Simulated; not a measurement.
Crystal: LiBr.

```
Br Li
1.0
     0.00000    2.75065    2.75065
     2.75065    0.00000    2.75065
     2.75065    2.75065    0.00000
Br Li
1 1
Direct
  0.50000 0.50000 0.50000
  0.00000 0.00000 0.00000
```

Base run:

- Program: an electronic-structure code
- Functional: r2SCAN
- Potentials or basis: built-in PAW
- Cutoff: 500 eV (not typed: the program's choice for these potentials)
- k mesh: 8 × 8 × 8
- Occupations: fermi-dirac, width 0.05 eV
- Spin: no spin polarisation

Its results: band gap on the k mesh 5.82 eV, direct.

**Question.** The run is repeated on the same cell with these changes: functional from r2SCAN to PBE; cutoff from 500 eV (not typed: the program's choice for these potentials) to 420 eV (not typed: the program's choice for these potentials); occupations from fermi-dirac, width 0.05 eV to fixed. What comes out?

**Answer.** Band gap on the k mesh 4.94 eV, direct.

Of two timed runs behind this (inputs of 2 atoms), the shorter needed 2.5 s of wall time and the longer 2.8 s, on 2 threads of Arm Neoverse V2. Among them: r2SCAN band structure, 2.8 s. The hosts were shared, so the times are rough. The program was a development build.
